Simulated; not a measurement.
**CsGeI3: a sublattice moved along a line**

These are results of DFT r2SCAN, scalar-relativistic, plane waves, PAW, not measurements. Settings: plane waves to 500 eV, k-mesh 6×6×6 (Γ-centred), Gaussian smearing 0.05 eV. No spin polarisation. Energies are free energies at this smearing, counted from the undisturbed cell; pressure is positive in compression.

The starting cell (as given, not relaxed at this level; it stands at 0.5 GPa):

```
Cs Ge I
1.0
     4.17910    2.41280    3.53660
    -4.17910    2.41280    3.53660
     0.00000   -4.82561    3.53660
Cs Ge I
1 1 3
Direct
  0.01000 0.01000 0.01000
  0.53943 0.53943 0.53943
  0.50693 0.99874 0.50693
  0.50693 0.50693 0.99874
  0.99874 0.50693 0.50693
```

Every I atom is moved by x along the Cartesian unit vector (0.000, 0.000, 1.000); the cell and all other atoms stay fixed.

```tsv
x (Å)	ΔE (meV/cell)
-0.3000	221.6
-0.2250	114.8
-0.1500	45.1
-0.0750	8.6
0.0000	0.0
0.0750	13.0
0.1500	40.0
0.2250	73.0
0.3000	104.3
```

Task: Predict the pressure (GPa) at each point.

Result:
```tsv
x (Å)	pressure (GPa)
-0.3000	2.1
-0.2250	1.6
-0.1500	1.2
-0.0750	0.8
0.0000	0.5
0.0750	0.2
0.1500	0.0
0.2250	-0.1
0.3000	-0.2
```

Timing: 9 of the runs behind this (r2SCAN single point; inputs of 5 atoms) took 61 to 91 s of wall time each (median 64 s), on one thread of Arm Neoverse V1. Launch command: `dft run input.yaml --threads 1 --pin off --max-ram 2560MiB --backend cpu --events-out ev --progress --plain --runs-dir out`. The hosts were shared, and the program was a development build.
